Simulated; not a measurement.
# CuPd (R-3m): notebook

Aim: see how the results for CuPd move with the level of theory and the settings. Levels: r2SCAN, r2SCAN+D3(BJ), r2SCAN+D3(BJ)-ATM. Tasks: relaxation of cell and atoms.

All numbers are computed with an electronic-structure code; they aren't measurements. Logs are shortened: lines on timing, memory, paths and dates and some standing lists are left out, and cuts for length are marked.

## Step 1: Starting point

Symmetry: R-3m, No. 166, trigonal system. Conventional cell: a = 2.709 Å, b = 2.709 Å, c = 12.657 Å, α = 90.00°, β = 90.00°, γ = 120.00°. Around Pd (site symmetry -3m) lie 6 Cu at 2.63 Å and 6 Pd at 2.71 Å. Cu (site symmetry -3m) is surrounded by 6 Pd at 2.63 Å and 6 Cu at 2.71 Å.

The cell comes from a database or a generator and needn't be the stable form of this composition.

## Step 2: Relaxation of cell and atoms, r2SCAN

input.yaml reads:

```yaml
crystal:
  lattice:
    - [1.3545766024, 0.782065166, 4.2189548006]
    - [-1.3545766024, 0.782065166, 4.2189548006]
    - [0.0, -1.5641303321, 4.2189548006]
  atoms:
    - { symbol: Pd, position: [0.5, 0.5, 0.5] }
    - { symbol: Cu, position: [0.0, 0.0, 0.0] }
hamiltonian:
  xc: r2scan
  pseudopotentials: { kind: paw }
kpoints:
  mp_grid: { grid: [11, 11, 11] }
scf:
  occupations: { method: fermi_dirac, width: 0.05 }
output:
  forces: true
  stress: true
  eigenvalues: true
relax:
  f_tol: 0.01
  max_steps: 40
  cell: { stress_tol: 0.05 }
```

Potentials or basis: built-in PAW.

Run with:

```
> dft run input.yaml --threads 2 --pin off --max-ram 5632MiB --backend cpu --events-out ev --progress --plain --runs-dir out
```

Output:

```text
Warning: RAYON_NUM_THREADS=2 ignored (pool sized by the plan → 2); use --threads N
basis.fft_grid_basis auto: the FFT boxes are laid along the combinations [[1, 0, -1], [0, 1, -1], [0, 0, 1]] of the cell's own vectors, 2.709, 2.709 and 4.500 Å long. The dense box has 20×20×36 points. Along the cell's own vectors, as sized, it would have 36×36×36, 3.24 times as many. Of the 12 symmetry operations that the crystal satisfies within crystal.symmetry.tolerance (time reversal apart; of a slab, those that keep its plane) the dense box along the cell's own vectors carries 12, and the one as laid loses 8 of those. basis.fft_grid_basis: typed keeps the cell's own vectors: state it where this run's energies or levels are differenced outside the engine with another run's, or held beside a run that keeps those vectors.
Engine: dft, aarch64-unknown-linux-gnu
Pseudopotentials: kind: paw
Pseudopotential: Pd, paw, valence charge 18, recommended cutoff 500 eV (meta_gga), Pd.paw
Pseudopotential: Cu, paw, valence charge 19, recommended cutoff 500 eV (meta_gga), Cu.paw
Functional definition: r2SCAN
  parameter k0 = 0.174
  parameter k1 = 0.065
  parameter a1 = 4.9479
  exchange = r2scan_x(k0 = k0, k1 = k1, a1 = a1)
  correlation = r2scan_c
Crystal: 2 atoms, lattice volume = 26.817 Å³
Basis set: ecut = 500 eV, 675 PW (Γ), FFT grids on a1−a3, a2−a3, a3, exchange–correlation on 80×80×144 points (64 copies of the dense FFT grid, shifted against one another)
Bands: 23, of which v1, the nominal top of the filled ones, is band 19 counted from 1 (18 counted from 0)
Symmetry: 12 space group operations
Space group: R-3m (ITA 166), of the structure as read, at distance tolerance 3.0e-5 Å
k-points: 146 of 1331
Non-local potential: Pd, projectors of the file, l = 0: 2, l = 1: 2, l = 2: 2, l = 3: 1
Non-local potential: Cu, projectors of the file, l = 0: 3, l = 1: 2, l = 2: 3, l = 3: 1
PAW form: soft (Blöchl's): semilocal exchange-correlation on the pseudo side does not see the compensation charge
PAW frozen core: Pd, regenerated for the run's functional (the file was generated under x = pbe(κ = 0.804, μ = 0.2195149727645171), c = pbe(β = 0.06672455060314922))
PAW frozen core: Cu, regenerated for the run's functional (the file was generated under x = pbe(κ = 0.804, μ = 0.2195149727645171), c = pbe(β = 0.06672455060314922))
PAW one-centre angular grid: Pd, 590 points (default); XC on 160 Gauss nodes
PAW one-centre angular grid: Cu, 590 points (default); XC on 160 Gauss nodes
Initial density: superposition of atomic densities (neutral atoms: chi_scale 0, normalization atom), corrected by the library's trained network
Initial wavefunctions: pseudopotential atomic-orbital guess
Functional: x = r2scan, c = r2scan; τ floored in thin density (d = 2e-4 eV/Å³)
SCF iter   1: F=—  HF=-13617.194122 eV  |F-HF|=—  |Δ(HF+E_count)|=         —  Δρ=3.91e-2  dr2=2.40e-1  dr2_τ=9.39e-3  ethr=1.77e-3  ⟨swp⟩=5.8  Hψ=13727  notcnv=0
preconditioner: auto → Kerker (q_TF=auto, 2.879 Å⁻¹)  [metal: Δε(μ)=0.016 eV  Ē_g=11.340 eV  σ=0.050 eV  W_gap=0.08  n_scr=14 (ndim 8)  ℏωp=32.9 eV  f_vac=0.000  D(μ)=0.71/eV (n_scr^D=2)]
SCF iter   2: F=—  HF=-13617.193201 eV  |F-HF|=—  |Δ(HF+E_count)|=   9.22e-4  Δρ=2.23e-2  dr2=8.39e-2  dr2_τ=3.22e-3  ethr=6.49e-4  ⟨swp⟩=2.0  Hψ=6306  notcnv=0  defer=29
SCF iter   3: F=—  HF=-13617.172699 eV  |F-HF|=—  |Δ(HF+E_count)|=   2.05e-2  Δρ=1.22e-2  dr2=2.60e-2  dr2_τ=6.15e-4  ethr=2.27e-4  ⟨swp⟩=2.1  Hψ=5372  notcnv=0  defer=29
SCF iter   4: F=—  HF=-13617.169409 eV  |F-HF|=—  |Δ(HF+E_count)|=   3.29e-3  Δρ=4.26e-3  dr2=3.91e-3  dr2_τ=1.74e-4  ethr=7.03e-5  ⟨swp⟩=1.7  Hψ=4697  notcnv=0  defer=28
[... 36 lines left out ...]
SCF converged after 8 iterations
Free energy (F): -13617.169394 eV
Harris-Foulkes:  -13617.169394 eV  (|F-HF|=1.82e-12)
Internal energy: -13617.163181 eV  (E = F + TS)
E sigma→0 (E₀):  -13617.166288 eV
Entropy (-TS):   -0.006213 eV (-3.107 meV/atom)
Fermi energy:    17.999010 eV
--- Per-component energies (eV) ---
  E_band       = -531.968776
  E_kinetic    = 816.085176
  E_local      = -5915.401730  (includes V_loc(G=0)·N_el)
  E_nonlocal   = 616.619384
  E_hartree    = 2563.595496
  E_xc         = -243.876936
  E_vxc        = -356.774906  (∫ρ·V_xc dr)
  E_paw        = -5453.843532  (= ΣΔE_a)
  E_vpaw       = -845.684309  (= ΣTr[D̂ρ^β])
  E_aug_tail   = 0.000259  (compensation charges beyond the density's cutoff)
  E_vtau       = 25.996457  (kinetic-family band-sum trace: ∫τ·v_τ [+ j·A + Jᵃ·Aᵃ] dr)
  E_ewald      = -5999.588102
  E_core_change = -0.753195  (= ΣΔE_core)
  E_smearing   = -0.006213  (= −TS)
  E_closure    = -0.000000  (closes the sum)
  Σ components = -13617.169394   (vs F -13617.169394, Δ=0.00e0)
--- Forces (eV/Å), atoms counted from 1 ---
  atom   1  Pd     0.00000000     0.00000000     0.00000000
  atom   2  Cu    -0.00000000     0.00000000    -0.00000000
  max |Σ_I F_I| component: 1.68e-28 eV/Å
--- Stress (GPa, compression-positive) ---
        0.032027       0.000000       0.000000
        0.000000       0.032027       0.000000
        0.000000       0.000000       0.018693
  P = ⅓ Tr σ = 0.0276 GPa (0.276 kbar)
--- Band table (eV; the first three rows and the last of 146) ---
  k-point 0: bands = ["-97.7316", "-68.5220", "-53.5861", "-53.5354", "-53.5354", "-33.3888", "-33.2263", "-33.2263", "9.8363", "12.7706", "14.9038", "14.9038", "15.3802", "15.3802", "15.6007", "16.4163", "16.4163", "17.5357", "17.5357", "18.8486", "24.8986", "35.9718", "38.4496"]
  k-point 1: bands = ["-97.7313", "-68.5181", "-53.5856", "-53.5387", "-53.5363", "-33.3846", "-33.2586", "-33.2341", "10.1074", "12.9639", "14.7869", "15.0582", "15.2699", "15.4420", "15.6504", "16.3394", "16.4513", "16.7491", "17.4718", "19.8727", "25.0107", "35.6518", "36.8593"]
  k-point 2: bands = ["-97.7305", "-68.5076", "-53.5845", "-53.5478", "-53.5386", "-33.3733", "-33.3446", "-33.2551", "10.8753", "13.4278", "14.5530", "14.9134", "15.4098", "15.6550", "15.7481", "15.8920", "16.2499", "16.5923", "17.2995", "21.3806", "25.4610", "32.3927", "36.3017"]
  k-point 145: bands = ["-97.7313", "-68.5181", "-53.5852", "-53.5388", "-53.5362", "-33.3871", "-33.2586", "-33.2342", "12.0460", "12.3537", "14.7496", "14.9163", "15.3830", "15.4696", "15.7142", "15.7943", "16.1705", "16.3446", "16.9289", "17.1729", "32.3908", "34.7372", "35.9925"]
--- Relaxed structure (2 steps of the walk, 2 accepted, 1 SCFs on fresh bases) ---
  F+E_penalty+E_count = -13617.16939433 eV   max|allowed force component| = 1.178e-28 eV/Å   (the final SCF, on the basis selected at the relaxed cell)
  cell:  # Å, volume = 26.7113 Å³
    - [1.3524932948658814, 0.780862367851328, 4.2153564616636094]
    - [-1.3524932948658814, 0.780862367851328, 4.2153564616636094]
    - [3.597336050998285e-35, -1.561724735752613, 4.2153564616543555]
  atoms:
    - { symbol: Pd, position: [0.5, 0.5, 0.5] }
    - { symbol: Cu, position: [6.340202317848767e-37, 6.340202317848767e-37, 6.340202317646093e-37] }
```

Wall time 19 s (2 threads of Arm Neoverse V1, shared host); peak memory 0.46 GiB.

Results:

```yaml
Free_energy: -13617.1694 eV
Relaxed_volume: 13.36 Å³/atom
Relaxed_cell: a = 4.495 Å, b = 4.495 Å, c = 4.495 Å, α = 35.02°, β = 35.02°, γ = 35.02°
Space_group_after_relaxing_to_0.05_Å: R-3m (No. 166)
Energy_gained_by_relaxing: 0.1 meV/atom
Ionic_steps: 3
Pressure_after_relaxing: 0.0 GPa
Band_gap_on_the_k_mesh: none (metal or under the smearing width)
```

The path:
| step | energy change (eV) | largest force (eV/Å) | volume (Å³) |
| --- | --- | --- | --- |
| 1 | 0.0000 | 0.0000 | 26.82 |
| 2 | -0.0003 | 0.0000 | 26.71 |
| 3 | -0.0002 | 0.0000 | 26.71 |

Final structure:
```cif
data_structure
_symmetry_space_group_name_H-M 'P 1'
_symmetry_Int_Tables_number 1
_cell_length_a 4.4954
_cell_length_b 4.4954
_cell_length_c 4.4954
_cell_angle_alpha 35.019
_cell_angle_beta 35.019
_cell_angle_gamma 35.019
_cell_volume 26.71
loop_
_atom_site_label
_atom_site_type_symbol
_atom_site_fract_x
_atom_site_fract_y
_atom_site_fract_z
_atom_site_occupancy
Pd1 Pd 0.50000 0.50000 0.50000 1
Cu1 Cu 0.00000 0.00000 0.00000 1
```

Caveat: the plane-wave basis is chosen anew once the cell has moved, so the energies of steps on either side of that aren't comparable; the PAW data sets come from PBE, with cores solved anew for the run's functional, which leaves a small shift of forces and pressure.

## Step 3: Relaxation of cell and atoms, r2SCAN+D3(BJ)

input.yaml, as its differences from that of step 2:

```diff
@@ -11,2 +11,3 @@
   pseudopotentials: { kind: paw }
+  dispersion: d3bj
 kpoints:
@@ -19,2 +20,6 @@
   eigenvalues: true
+  write_density: true
+  write_potential: true
+  elf: true
+  volumetric_format: npy
 relax:
```

Potentials or basis: built-in PAW.

Run with:

```
> dft run input.yaml --threads 2 --pin off --max-ram 5632MiB --backend cpu --events-out ev --progress --plain --runs-dir out
```

Run time: 35 s. Hardware: 2 threads of Arm Neoverse V1, shared host; peak memory 0.47 GiB.

It converged, with:

* Free energy: -13617.7596 eV
* Relaxed volume: 13.09 Å³/atom
* Relaxed cell: a = 4.467 Å, b = 4.467 Å, c = 4.467 Å, α = 35.00°, β = 35.00°, γ = 35.00°
* Space group after relaxing (to 0.05 Å): R-3m (No. 166)
* Energy gained by relaxing: 4.2 meV/atom
* Ionic steps: 5
* Pressure after relaxing: 0.0 GPa
* Band gap on the k mesh: none (metal or under the smearing width)

The path:
| step | energy change (eV) | largest force (eV/Å) | volume (Å³) |
| --- | --- | --- | --- |
| 1 | 0.0000 | 0.0000 | 26.82 |
| 2 | -0.0092 | 0.0000 | 26.14 |
| 3 | -0.0092 | 0.0000 | 26.19 |
| 4 | -0.0093 | 0.0000 | 26.18 |
| 5 | -0.0085 | 0.0000 | 26.18 |

Final structure:
```yaml
crystal:
  lattice:
    - [1.34322, 0.77551, 4.18925]
    - [-1.34322, 0.77551, 4.18925]
    - [0.00000, -1.55102, 4.18925]
  atoms:
    - { symbol: Pd, position: [0.50000, 0.50000, 0.50000] }
    - { symbol: Cu, position: [0.00000, 0.00000, 0.00000] }
```

Levels at points of the mesh, in eV from the Fermi level:
```
           k point  band 17  band 18  band 19  band 20  band 21  band 22
(0.00, 0.00, 0.00)    -1.62    -0.47    -0.47     0.80     7.04    18.01
```

Caveat: the plane-wave basis is chosen anew once the cell has moved, so the energies of steps on either side of that aren't comparable; pairwise dispersion overbinds metals, which lowers pressure and volume; the PAW data sets come from PBE, with cores solved anew for the run's functional, which leaves a small shift of forces and pressure; the dispersion damping was fitted for another functional or another form of the correction.

## Step 4: Relaxation of cell and atoms, r2SCAN+D3(BJ)-ATM

input.yaml, as its differences from that of step 3:

```diff
@@ -11,3 +11,3 @@
   pseudopotentials: { kind: paw }
-  dispersion: d3bj
+  dispersion: d3bjatm
 kpoints:
```

Run with:

```
> dft run input.yaml --threads 2 --pin off --max-ram 5632MiB --backend cpu --events-out ev --progress --plain --runs-dir out
```

Run time: 43 s. Hardware: 2 threads of Arm Neoverse V1, shared host; peak memory 0.47 GiB.

It converged, with:

| Property | Result |
| --- | --- |
| Free energy | -13617.5836 eV |
| Relaxed volume | 13.25 Å³/atom |
| Relaxed cell | a = 4.484 Å, b = 4.484 Å, c = 4.484 Å, α = 35.01°, β = 35.01°, γ = 35.01° |
| Space group after relaxing (to 0.05 Å) | R-3m (No. 166) |
| Energy gained by relaxing | 1.0 meV/atom |
| Ionic steps | 6 |
| Pressure after relaxing | 0.0 GPa |
| Band gap on the k mesh | none (metal or under the smearing width) |

The path:
| step | energy change (eV) | largest force (eV/Å) | volume (Å³) |
| --- | --- | --- | --- |
| 1 | 0.0000 | 0.0000 | 26.82 |
| 2 | -0.0024 | 0.0000 | 26.48 |
| 3 | -0.0024 | 0.0000 | 26.50 |
| 4 | -0.0020 | 0.0000 | 26.50 |
| 5 | -0.0020 | 0.0000 | 26.50 |
| 6 | -0.0020 | 0.0000 | 26.50 |

Final structure:
```yaml
crystal:
  lattice:
    - [1.34882, 0.77874, 4.20502]
    - [-1.34882, 0.77874, 4.20502]
    - [0.00000, -1.55749, 4.20502]
  atoms:
    - { symbol: Pd, position: [0.50000, 0.50000, 0.50000] }
    - { symbol: Cu, position: [0.00000, 0.00000, 0.00000] }
```

Levels at points of the mesh, in eV from the Fermi level:
```csv
k point,band 16,band 17,band 18,band 19,band 20,band 21,band 22,band 23
"(0.00, 0.00, 0.00)",-1.60,-1.60,-0.47,-0.47,0.83,6.95,17.99,20.49
```

Caveat: the plane-wave basis is chosen anew once the cell has moved, so the energies of steps on either side of that aren't comparable; pairwise dispersion overbinds metals, which lowers pressure and volume; the PAW data sets come from PBE, with cores solved anew for the run's functional, which leaves a small shift of forces and pressure.

## Step 5: Summary

| level | gap on the mesh (eV) | pressure (GPa) | relaxed volume (Å³/atom) |
| --- | --- | --- | --- |
| r2SCAN | none | 0.0 | 13.36 |
| r2SCAN+D3(BJ) | none | 0.0 | 13.09 |
| r2SCAN+D3(BJ)-ATM | none | 0.0 | 13.25 |

Alike in all rows: task relaxation of cell and atoms; potentials or basis built-in PAW; no spin polarisation; cell relaxed; k mesh 11 × 11 × 11; cutoff (eV) 500; smearing fermi-dirac 0.05 eV.

Caveats: the plane-wave basis is chosen anew once the cell has moved, so the energies of steps on either side of that aren't comparable; the PAW data sets come from PBE, with cores solved anew for the run's functional, which leaves a small shift of forces and pressure; pairwise dispersion overbinds metals, which lowers pressure and volume (some runs); the dispersion damping was fitted for another functional or another form of the correction (some runs).

Total energies depend on the potentials used, so only differences within one code and one set of settings carry meaning.
